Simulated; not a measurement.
# NbAs (I4_1md): a series of runs, part 2 of 2

## (3) Band structure, RPBE

File input.yaml:

```yaml
crystal:
  lattice:
    - [-1.72585, 1.72585, 5.84]
    - [1.72585, -1.72585, 5.84]
    - [1.72585, 1.72585, -5.84]
  atoms:
    - { symbol: Nb, position: [0.5, 0.0, 0.5] }
    - { symbol: Nb, position: [0.75, 0.75, 0.0] }
    - { symbol: As, position: [0.916, 0.416, 0.5] }
    - { symbol: As, position: [0.166, 0.166, 0.0] }
hamiltonian:
  xc: rpbe
  pseudopotentials: { kind: paw }
kpoints:
  mp_grid: { grid: [11, 11, 11] }
  band_path:
    path:
      - [[0.0, 0.0, 0.0], [-0.5, 0.5, 0.0], [-0.5, 0.5, -0.0436667032], [-0.2718333516, 0.2718333516, -0.2718333516], [0.0, 0.0, 0.0], [0.5, 0.5, -0.5], [0.2718333516, 0.7281666484, -0.7281666484], [0.0, 0.5, -0.5], [-0.25, 0.75, -0.25], [0.0436667032, 0.9563332968, -0.5], [0.5, 0.5, -0.5]]
      - [[-0.5, 0.5, 0.0], [-0.25, 0.75, -0.25]]
    npoints: 14
scf:
  occupations: { method: fermi_dirac, width: 0.05 }
  n_extra_bands: 10
output:
  forces: true
  stress: true
  eigenvalues: true
  fatbands: false
  write_density: true
  write_potential: true
  elf: true
  volumetric_format: npy
```

Potentials or basis: built-in PAW.

Started as:

```
> dft run input.yaml --threads 2 --pin off --max-ram 5632MiB --backend cpu --events-out ev --progress --plain --runs-dir out
```

The program printed:

```text
Warning: RAYON_NUM_THREADS=2 ignored (pool sized by the plan → 2); use --threads N
basis.fft_grid_basis auto: the FFT boxes are laid along the combinations [[1, -1, 0], [0, 1, 0], [1, 0, 1]] of the cell's own vectors, 4.881, 6.330 and 3.452 Å long. The dense box has 36×45×24 points. Along the cell's own vectors, as sized, it would have 45×45×45, 2.34 times as many. Of the 8 symmetry operations that the crystal satisfies within crystal.symmetry.tolerance (time reversal apart; of a slab, those that keep its plane) the dense box along the cell's own vectors carries 8, and the one as laid loses 7 of those. basis.fft_grid_basis: typed keeps the cell's own vectors: state it where this run's energies or levels are differenced outside the engine with another run's, or held beside a run that keeps those vectors. Those combinations have planes normal to reciprocal vector 3, as the cell's own vectors have. Each planar average written beside output.write_density, output.write_potential has a row for each plane of the box: 24. The volumetric files lie along those combinations, not along the cell's own vectors: a cube or XSF file states them, and fields.json those of NumPy files.
scf.n_extra_bands = 10 over 28 filled bands (N_el = 56.0): the run solves 38 bands
Engine: dft, x86_64-unknown-linux-gnu
Pseudopotentials: kind: paw
Pseudopotential: Nb, paw, valence charge 13, recommended cutoff 420 eV (normal), Nb.paw
Pseudopotential: As, paw, valence charge 15, recommended cutoff 420 eV (normal), As.paw
Functional definition: RPBE
  parameter kappa = 0.804
  parameter beta = 0.06672455060314922
  exchange = rpbe_x(kappa = kappa, mu = beta*pi^2/3)
  correlation = pbe_c(beta = beta)
Crystal: 4 atoms, lattice volume = 69.579 Å³
Basis set: ecut = 420 eV, 1371 PW (Γ), FFT grids on a1−a2, a2, a1+a3, exchange–correlation on 72×90×48 points (8 copies of the dense FFT grid, shifted against one another)
Bands: 38, of which v1, the nominal top of the filled ones, is band 28 counted from 1 (27 counted from 0)
Symmetry: 8 space group operations
Space group: I41md (ITA 109), of the structure as read, at distance tolerance 4.1e-5 Å
k-points: 126 of 1331 (time reversal used)
Non-local potential: Nb, projectors of the file, l = 0: 3, l = 1: 2, l = 2: 2, l = 3: 1
Non-local potential: As, projectors of the file, l = 0: 2, l = 1: 2, l = 2: 3, l = 3: 1
PAW form: soft (Blöchl's): semilocal exchange-correlation on the pseudo side does not see the compensation charge
PAW frozen core: Nb, regenerated for the run's functional, and the local potential with it (the file was generated under x = pbe(κ = 0.804, μ = 0.2195149727645171), c = pbe(β = 0.06672455060314922))
PAW frozen core: As, regenerated for the run's functional, and the local potential with it (the file was generated under x = pbe(κ = 0.804, μ = 0.2195149727645171), c = pbe(β = 0.06672455060314922))
PAW one-centre angular grid: Nb, 590 points (default); XC on 64 Gauss nodes
[... 22 lines left out ...]
--- Per-component energies (eV) ---
  E_band       = -479.717072
  E_kinetic    = 998.566497
  E_local      = -4325.861389  (includes V_loc(G=0)·N_el)
  E_nonlocal   = -1105.947948
  E_hartree    = 2144.301472
  E_xc         = -512.596306
  E_vxc        = -588.016701  (∫ρ·V_xc dr)
  E_paw        = -9842.484582  (= ΣΔE_a)
  E_vpaw       = 252.941838  (= ΣTr[D̂ρ^β])
  E_aug_tail   = 0.000026  (compensation charges beyond the density's cutoff)
  E_ewald      = -6200.251917
  E_core_change = -0.640167  (= ΣΔE_core)
  E_smearing   = -0.006140  (= −TS)
  E_closure    = 0.000000  (closes the sum)
  Σ components = -18844.920453   (vs F -18844.920453, Δ=0.00e0)
--- Forces (eV/Å), atoms counted from 1 ---
  atom   1  Nb     0.00000000     0.00000000    -0.30303021
  atom   2  Nb    -0.00000000     0.00000000    -0.30303021
  atom   3  As     0.00000000    -0.00000000     0.30302158
  atom   4  As    -0.00000000    -0.00000000     0.30302158
  max |Σ_I F_I| component: 1.72e-5 eV/Å
--- Stress (GPa, compression-positive) ---
        5.769810       0.000000      -0.000000
        0.000000       5.769810       0.000000
       -0.000000      -0.000000       6.237642
  P = ⅓ Tr σ = 5.9258 GPa (59.258 kbar)
--- Band table (eV; the first three rows and the last of 126) ---
  k-point 0: bands = ["-38.7319", "-38.7035", "-19.1277", "-19.1277", "-19.1121", "-19.1076", "-19.1048", "-19.1034", "-19.0992", "-19.0991", "-19.0991", "-19.0966", "-14.9588", "-14.8427", "-14.8427", "-14.6913", "-14.6913", "-14.6450", "3.1819", "5.4695", "10.1838", "13.5774", "14.1409", "14.1409", "14.3655", "14.7274", "15.0114", "15.0114", "17.1165", "17.6928", "18.8104", "19.4052", "19.4052", "20.1110", "20.3614", "20.3614", "21.6328", "22.3436"]
  k-point 1: bands = ["-38.7294", "-38.7022", "-19.1284", "-19.1270", "-19.1114", "-19.1074", "-19.1062", "-19.1051", "-19.0992", "-19.0989", "-19.0972", "-19.0958", "-14.9500", "-14.8587", "-14.8554", "-14.7084", "-14.7024", "-14.6435", "3.3833", "5.5270", "10.3182", "13.1614", "13.9573", "14.0575", "14.1019", "14.5663", "15.1084", "15.2749", "16.8259", "17.3407", "18.8088", "19.0565", "19.6608", "19.9851", "20.1932", "20.8817", "22.4715", "23.5757"]
  k-point 2: bands = ["-38.7227", "-38.6991", "-19.1304", "-19.1253", "-19.1106", "-19.1099", "-19.1079", "-19.1065", "-19.0984", "-19.0984", "-19.0945", "-19.0936", "-14.9362", "-14.9003", "-14.8773", "-14.7484", "-14.7315", "-14.6449", "3.9264", "5.6455", "10.7564", "12.3060", "12.9873", "13.4659", "13.6924", "14.7635", "15.5004", "15.6706", "16.6430", "16.7584", "18.4379", "19.0311", "20.0466", "20.1554", "20.1735", "21.6372", "24.1443", "24.7117"]
  k-point 125: bands = ["-38.7170", "-38.7165", "-19.1296", "-19.1293", "-19.1087", "-19.1087", "-19.1051", "-19.1047", "-19.0985", "-19.0983", "-19.0971", "-19.0970", "-14.8735", "-14.8483", "-14.8033", "-14.7970", "-14.6961", "-14.6810", "4.1857", "4.2042", "12.3048", "12.4358", "13.3888", "13.6971", "13.7420", "14.2418", "15.4318", "15.9767", "17.1477", "17.9076", "18.1101", "18.3632", "19.5118", "19.6270", "20.7542", "21.4710", "23.0235", "23.6478"]
```

rho_z.tsv:

```text
# z_ang	rho[e/angstrom^3]
# format = dft-planar-average/11
# lattice	-1.725850000	1.725850000	5.840000000
# lattice	1.725850000	-1.725850000	5.840000000
# lattice	1.725850000	1.725850000	-5.840000000
# sites	4
# site	41	0.000000000	1.725850000	0.000000000
# site	41	0.000000000	0.000000000	8.760000000
# site	33	-0.000000000	1.725850000	4.858880000
# site	33	0.000000000	0.000000000	1.938880000
0.000000	1.066886e0
0.263730	1.027691e0
0.527459	9.248393e-1
0.791189	7.940652e-1
1.054919	6.740667e-1
1.318648	5.927608e-1
[... 16 lines left out ...]
5.802052	9.248393e-1
6.065782	1.027691e0
```

It took 15 s on 2 threads of Intel Xeon Platinum 8488C (Sapphire Rapids), shared host; peak memory 0.66 GiB.

What came out:

```
Free energy            : -18844.9205 eV
Pressure               : 5.9 GPa
Largest force          : 0.303 eV/Å
Band gap on the k mesh : none (metal or under the smearing width)
```

Forces in eV/Å, atoms in the order of the input:
```
Nb   0.000  0.000 -0.303
Nb   0.000  0.000 -0.303
As   0.000  0.000  0.303
As   0.000  0.000  0.303
```

Levels at the corners of the path, in eV from the Fermi level:
```
point  band 26  band 27  band 28  band 29  band 30  band 31
    Γ    -1.67    -1.39    -1.39     0.72     1.30     2.41
    X    -2.81    -0.59    -0.59     2.42     2.42     2.69
    Y    -2.79    -0.63    -0.63     2.30     2.30     2.71
    S    -2.10    -1.46    -0.16     0.19     1.44     2.02
    Γ    -1.67    -1.39    -1.39     0.72     1.30     2.41
    Z    -2.51    -0.52    -0.52     0.99     0.99     1.92
   S1    -2.10    -1.46    -0.16     0.19     1.44     2.02
    N    -1.88    -1.41    -0.06     0.05     1.16     2.14
    P    -2.84    -0.58    -0.58     2.43     2.43     2.65
   Y1    -2.79    -0.63    -0.63     2.30     2.30     2.71
    Z    -2.51    -0.52    -0.52     0.99     0.99     1.92
    X    -2.81    -0.59    -0.59     2.42     2.42     2.69
    P    -2.84    -0.58    -0.58     2.43     2.43     2.65
```

Caveat: the PAW data sets come from PBE, with cores solved anew for the run's functional, which leaves a small shift of forces and pressure.

## (4) Band structure, B3LYP

input.yaml, as its differences from that of step 3:

```diff
@@ -11,6 +11,6 @@
 hamiltonian:
-  xc: rpbe
+  xc: b3lyp
   pseudopotentials: { kind: paw }
 kpoints:
-  mp_grid: { grid: [11, 11, 11] }
+  mp_grid: { grid: [6, 6, 6] }
   band_path:
@@ -19,3 +19,3 @@
       - [[-0.5, 0.5, 0.0], [-0.25, 0.75, -0.25]]
-    npoints: 14
+    npoints: 4
 scf:
@@ -28,5 +28 @@
   fatbands: false
-  write_density: true
-  write_potential: true
-  elf: true
-  volumetric_format: npy
```

Started as:

```
> dft run input.yaml --threads 2 --pin off --max-ram 5632MiB --backend cpu --events-out ev --progress --plain --runs-dir out
```

Run time: 23 min. Hardware: 2 threads of Intel Xeon Platinum 8488C (Sapphire Rapids), shared host; peak memory 3.1 GiB.

It converged, with:

* Free energy: -18860.8205 eV
* Pressure: 6.2 GPa
* Largest force: 0.310 eV/Å
* Band gap along the path: none (metal or under the smearing width)

Forces on the atoms (eV/Å):
```
Nb   0.000  0.000 -0.310
Nb   0.000  0.000 -0.310
As   0.000  0.000  0.310
As   0.000  0.000  0.310
```

Stress tensor (GPa, compression positive):
```
5.31 0.00 0.00
0.00 5.31 0.00
0.00 0.00 8.13
```

Levels at the corners of the path, in eV from the Fermi level:
```
point  band 25  band 26  band 27  band 28  band 29  band 30  band 31  band 32
    Γ    -2.62    -2.28    -1.97    -1.97     1.13     1.77     2.95     3.58
    X    -3.57    -3.57    -1.12    -1.12     3.05     3.05     3.28     3.28
    Y    -3.54    -3.54    -1.16    -1.16     2.90     2.90     3.32     3.32
    S    -2.89    -2.75    -2.01    -0.06     0.02     1.93     2.61     3.02
    Γ    -2.62    -2.28    -1.97    -1.97     1.13     1.77     2.95     3.58
    Z    -3.13    -3.13    -1.01    -1.01     1.42     1.42     2.47     2.47
   S1    -2.89    -2.75    -2.01    -0.06     0.02     1.93     2.61     3.02
    N    -2.91    -2.49    -1.96    -0.37     0.29     1.61     2.73     2.86
    P    -3.60    -3.60    -1.11    -1.11     3.07     3.07     3.24     3.24
   Y1    -3.54    -3.54    -1.16    -1.16     2.90     2.90     3.32     3.32
    Z    -3.13    -3.13    -1.01    -1.01     1.42     1.42     2.47     2.47
    X    -3.57    -3.57    -1.12    -1.12     3.05     3.05     3.28     3.28
    P    -3.60    -3.60    -1.11    -1.11     3.07     3.07     3.24     3.24
```

Caveat: the k mesh is coarse (spacing up to 0.43 Å⁻¹), so the values aren't converged, least of all with exact exchange; the PAW data sets come from PBE, with cores solved anew for the run's functional, which leaves a small shift of forces and pressure; the thresholds are loose for stress.

## (5) The runs side by side

```tsv
level	spin	k mesh	points for each segment of the path	mesh quality	gap on the mesh (eV)	pressure (GPa)	largest force (eV/Å)
PBEsol	SOC, no magnetisation	8 × 8 × 8	14	not flagged	none	-2.3	0.29
RPBE	off	11 × 11 × 11	14	not flagged	none	5.9	0.30
B3LYP	off	6 × 6 × 6	4	coarse	-	6.2	0.31
```

Alike in all rows: task band structure; potentials or basis built-in PAW; cell as given; cutoff (eV) 420; smearing fermi-dirac 0.05 eV.

Caveats: some runs use coarse meshes; the PAW data sets come from PBE, with cores solved anew for the run's functional, which leaves a small shift of forces and pressure; the thresholds are loose for stress (some runs).

Total energies depend on the potentials used, so only differences within one code and one set of settings carry meaning.
